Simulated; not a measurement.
CuPt under changes of volume

One of the cells (13.644 Å³/atom); the others are scaled copies at fixed shape and fractional positions:

```
Pt Cu
1.0
     1.36230    0.78652    4.24445
    -1.36230    0.78652    4.24445
     0.00000   -1.57305    4.24445
Pt Cu
1 1
Cartesian
  0.0000 0.0000 6.3667
  0.0000 0.0000 0.0000
```

The cell comes from a database or a generator and needn't be the stable form of this composition.

```yaml
Program: an electronic-structure code
Functional: r2SCAN
Potentials_or_basis: built-in PAW
Cutoff: "500 eV (not typed: the program's choice for these potentials)"
k_mesh: 11 × 11 × 11
Occupations: fermi-dirac, width 0.05 eV
Spin: no spin polarisation
```

| volume (Å³/atom) | energy over the lowest point (meV/atom) | pressure (GPa) |
| --- | --- | --- |
| 12.825 | 35.56 | 15.3 |
| 13.098 | ? | ? |
| 13.371 | 3.16 | 4.2 |
| 13.644 | 0.00 | -0.4 |
| 13.916 | 4.19 | -4.4 |
| 14.189 | 14.86 | -8.0 |
| 14.462 | 31.24 | -11.1 |

Question: What does the run at 13.098 Å³/atom give?

Answer: Energy over the lowest point 14.65 meV/atom; pressure 9.4 GPa.

Worked out: A Birch-Murnaghan fit of order 3 (a polynomial in V^(-2/3)) to the other rows has its minimum at 13.62 Å³/atom with B0 = V·E''(V) = 217 GPa and B' = 5.3 at fixed shape and positions, which overstates the stiffness. It gives 14.63 meV/atom at 13.098 Å³/atom, against the run's 14.65, and -dE/dV = 9.4 GPa, against 9.4.

Energies are extrapolated to zero smearing.

Caveats: the PAW data sets come from PBE, with cores solved anew for the run's functional, which leaves a small shift of forces and pressure.

Timing: 7 timed runs behind this (r2SCAN single point; inputs of 2 atoms) needed 7.9 to 28 s of wall time each (median 11 s), on one thread of Intel Xeon at 2.3 GHz. Launch command: `dft run input.yaml --threads 1 --pin off --max-ram 3584MiB --backend cpu --events-out ev --progress --plain --runs-dir out`. The hosts were shared, and the program was a development build.
